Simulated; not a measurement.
NaFeO2:

```
Fe Na O
1.0
     1.50900    0.87122    5.33705
    -1.50900    0.87122    5.33705
     0.00000   -1.74245    5.33705
Fe Na O
1 1 2
Direct
  0.50000 0.50000 0.50000
  0.00000 0.00000 0.00000
  0.23486 0.23486 0.23486
  0.76514 0.76514 0.76514
```

The cell is a database's computed one.

Base run:

* Program: an electronic-structure code
* Functional: PBEsol
* Potentials or basis: all-electron LAPW, scalar-relativistic
* Cutoff: 357 eV (chosen from the basis error)
* Basis error allowed: 0.002 eV/atom
* k mesh: 10 × 10 × 10
* Occupations: fermi-dirac, width 0.05 eV
* Spin: collinear spin, ferromagnetic start
* Starting moments: [3.0, 0.0, 0.0, 0.0] μB

Its results: pressure -0.7 GPa; net moment 4.79 μB per cell; site moments Fe +3.92; Na +0.01; O +0.35 μB; largest force 0.098 eV/Å.

Question: After a change of settings the same cell gave: pressure 1.6 GPa; net moment 5.00 μB per cell; site moments Fe +4.15; Na +0.01; O +0.32 μB; largest force 0.031 eV/Å. Which change was it?
A. hubbard terms from none to Fe d U = 8 eV
B. potentials or basis from all-electron LAPW, scalar-relativistic to all-electron LAPW, inner shells corrected to Dirac's equation
C. potentials or basis from all-electron LAPW, scalar-relativistic to all-electron LAPW, non-relativistic
D. hubbard terms from none to Fe d U = 4 eV

Answer: D.

Caveats: a cell with one magnetic atom can't hold antiferromagnetic order, which such compounds often take; the magnetic state may not be the lowest (some runs); U is the effective U less J, on atomic orbitals that reach past the spheres (some runs); the density of states is complete only up to the lowest level of the last band computed (some runs).

The runs don't all hold the same shells in valence.

Cost: 8 timed runs behind this (inputs of 4 atoms) needed 44 s to 2.4 min of wall time each (median 83 s), on 4 threads of Arm Neoverse V1 or Intel Xeon at 2.5 GHz (Skylake/Cascade Lake). Launch command: `dft run input.yaml --threads 4 --pin off --max-ram 12288MiB --backend cpu --events-out ev --progress --plain --runs-dir out`. The hosts were shared, so the times are rough. The program was a development build.
